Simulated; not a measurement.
The system is Nb2O5.

```
Nb O
1.0
     3.09110   -2.62631    0.00000
     3.09110    2.62631    0.00000
    -2.80016    0.00000    5.13074
Nb O
2 5
Direct
  0.15030 0.22909 0.29506
  0.77091 0.84970 0.70494
  0.36268 0.79107 0.35373
  0.76211 0.88408 0.03605
  0.11592 0.23789 0.96395
  0.20893 0.63732 0.64627
  0.71714 0.28286 0.50000
```

The cell comes from a database or a generator and needn't be the stable form of this composition.

* Program: an electronic-structure code
* Task: relaxation of cell and atoms
* Functional: PBEsol
* Dispersion: D3(BJ)
* Potentials or basis: built-in PAW
* Cutoff: 420 eV (not typed: the program's choice for these potentials)
* k mesh: 7 × 7 × 5
* Occupations: fermi-dirac, width 0.05 eV
* Spin: no spin polarisation

At the start: volume 11.90 Å³/atom.

Q: How do energy, volume and symmetry change on relaxing?

A: It ends after 16 steps and the volume is 10.64 Å³/atom (-10.6 %); space group C2 (No. 5, to 0.05 Å).

Step by step:
| step | energy change (eV) | largest force (eV/Å) | volume (Å³) |
| --- | --- | --- | --- |
| 1 | 0.0000 | 0.9002 | 83.30 |
| 2 | -0.2753 | 0.4190 | 75.51 |
| 3 | -0.3034 | 0.3541 | 76.54 |
| 4 | -0.3146 | 0.1834 | 76.29 |
| 5 | -0.3308 | 0.1048 | 75.28 |
| 6 | -0.3341 | 0.0546 | 74.99 |
| 7 | -0.3348 | 0.0294 | 74.95 |
| 8 | -0.3346 | 0.0032 | 75.01 |
| 9 | -0.3346 | 0.0059 | 75.00 |
| 10 | -0.3126 | 0.0054 | 75.00 |
| 11 | -0.3160 | 0.0122 | 74.53 |
| 12 | -0.3160 | 0.0156 | 74.54 |
| 13 | -0.3160 | 0.0020 | 74.54 |
| 14 | -0.3137 | 0.0022 | 74.54 |
| 15 | -0.3139 | 0.0006 | 74.50 |
| 16 | -0.3137 | 0.0006 | 74.50 |

Final structure:
```
Nb O
1.0
     2.92650   -2.49937    0.02853
     2.92650    2.49937    0.02853
    -2.60370    0.00000    5.06731
Nb O
2 5
Direct
  0.14701 0.23651 0.29064
  0.76349 0.85299 0.70936
  0.36531 0.77389 0.34482
  0.75078 0.89336 0.04510
  0.10664 0.24922 0.95490
  0.22611 0.63469 0.65518
  0.72868 0.27132 0.50000
```

Caveat: the plane-wave basis is chosen anew once the cell has moved, so the energies of steps on either side of that aren't comparable; the pressure holds a Pulay correction of +0.8 GPa for the finite cutoff; the PAW data sets come from PBE, with cores solved anew for the run's functional, which leaves a small shift of forces and pressure.

Cost: the PBEsol+D3(BJ) cell relaxation behind this (7 atoms in its input) took 69 s of wall time on 4 threads of Arm Neoverse V2, with a peak memory of 0.49 GiB. Command: `dft run input.yaml --threads 4 --pin off --max-ram 11264MiB --backend cpu --events-out ev --progress --plain --runs-dir out`. The host was shared, and the program was a development build.
